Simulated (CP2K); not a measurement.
Input of a CP2K 2026.2 run:

thin3_scf.inp

```
&GLOBAL
  PROJECT thin3_scf
  RUN_TYPE ENERGY_FORCE
  PRINT_LEVEL LOW
&END GLOBAL
&FORCE_EVAL
  METHOD QS
  STRESS_TENSOR ANALYTICAL
  &DFT
    BASIS_SET_FILE_NAME BASIS_MOLOPT_PSI
    BASIS_SET_FILE_NAME BASIS_MOLOPT_UZH
    POTENTIAL_FILE_NAME GTH_POTENTIALS
    &MGRID
      CUTOFF 450
      REL_CUTOFF 60
      NGRIDS 4
    &END MGRID
    &QS
      METHOD GPW
      EPS_DEFAULT 1.0E-10
    &END QS
    &KPOINTS
      SCHEME MONKHORST-PACK 6 6 6
      GAMMA_CENTERED T
      SYMMETRY T
      SYMMETRY_BACKEND SPGLIB
    &END KPOINTS
    &SCF
      SCF_GUESS ATOMIC
      EPS_SCF 1.0E-6
      MAX_SCF 100
      ADDED_MOS 19
      CHOLESKY OFF
      EPS_EIGVAL 1.0E-7
      &DIAGONALIZATION ON
        ALGORITHM STANDARD
      &END DIAGONALIZATION
      &MIXING ON
        METHOD BROYDEN_MIXING
        ALPHA 0.4
        BETA 1.5
        NBUFFER 8
      &END MIXING
      &SMEAR ON
        METHOD FERMI_DIRAC
        ELECTRONIC_TEMPERATURE [K] 580.226
      &END SMEAR
    &END SCF
    &XC
      &XC_FUNCTIONAL PBE
      &END XC_FUNCTIONAL
    &END XC
    &PRINT
      &KPOINTS ON
      &END KPOINTS
      &MULLIKEN ON
        &EACH
          QS_SCF 0
          GEO_OPT 0
          CELL_OPT 0
          MD 0
        &END EACH
        ADD_LAST NUMERIC
      &END MULLIKEN
      &MO ON
        ENERGIES T
        OCCUPATION_NUMBERS T
        &EACH
          QS_SCF 0
          GEO_OPT 0
          CELL_OPT 0
          MD 0
        &END EACH
        ADD_LAST NUMERIC
      &END MO
      &LOWDIN ON
        &EACH
          QS_SCF 0
          GEO_OPT 0
          CELL_OPT 0
          MD 0
        &END EACH
        ADD_LAST NUMERIC
      &END LOWDIN
      &HIRSHFELD ON
        SHAPE_FUNCTION DENSITY
        &EACH
          QS_SCF 0
          GEO_OPT 0
          CELL_OPT 0
          MD 0
        &END EACH
        ADD_LAST NUMERIC
      &END HIRSHFELD
    &END PRINT
  &END DFT
  &SUBSYS
    &CELL
      ABC 4.9600000000 4.9600000000 4.9600000000
      ALPHA_BETA_GAMMA 90.0000000000 90.0000000000 90.0000000000
      PERIODIC XYZ
    &END CELL
    &COORD
      SCALED
      Th  0.0008270000 0.0098490000 0.0024120000
      In  0.5004350000 0.5061290000 0.0035430000
      In  0.4928350000 -0.0018890000 0.4999810000
      In  -0.0046700000 0.4965890000 0.4983830000
    &END COORD
    &KIND Th
      BASIS_SET TZVP-MOLOPT-SR-GTH-q12
      POTENTIAL GTH-PBE-q12
    &END KIND
    &KIND In
      BASIS_SET TZVP-MOLOPT-PBE-GTH-q13
      POTENTIAL GTH-PBE-q13
      POTENTIAL_FILE_NAME POTENTIAL_UZH
    &END KIND
    &PRINT
      &ATOMIC_COORDINATES ON
      &END ATOMIC_COORDINATES
      &CELL ON
      &END CELL
    &END PRINT
  &END SUBSYS
  &PRINT
    &FORCES ON
    &END FORCES
    &STRESS_TENSOR ON
    &END STRESS_TENSOR
  &END PRINT
&END FORCE_EVAL
```

Potentials or basis: GTH_POTENTIALS Th GTH-PBE-q12; POTENTIAL_UZH In GTH-PBE-q13; TZVP-MOLOPT-SR-GTH, TZVP-MOLOPT-PBE-GTH basis.

The run is started by

```sh
$ OMP_NUM_THREADS=2 cp2k.psmp -i thin3_scf.inp -o thin3_scf.out
```

(1) What does it give for the Hirshfeld charges?

(2) What does it give for the pressure?

(3) Estimate the band gap on the k mesh.

(4) Estimate the Mulliken charges.

## Answers

(1) Th +0.02; In -0.01 e.

(2) -6.2 GPa.

(3) none (metal or under the smearing width).

(4) Th +0.44; In -0.15, -0.14 e.

Caveat: spin-orbit coupling is left out, which moves the levels of the heavy elements; the basis of atomic orbitals isn't converged, which shifts pressures, moduli and gaps.

Run time: the PBE single point behind this (4 atoms in its input) needed 3.5 min of wall time on 2 threads of Arm Neoverse V1. The host was shared with other jobs, which can slow a run.
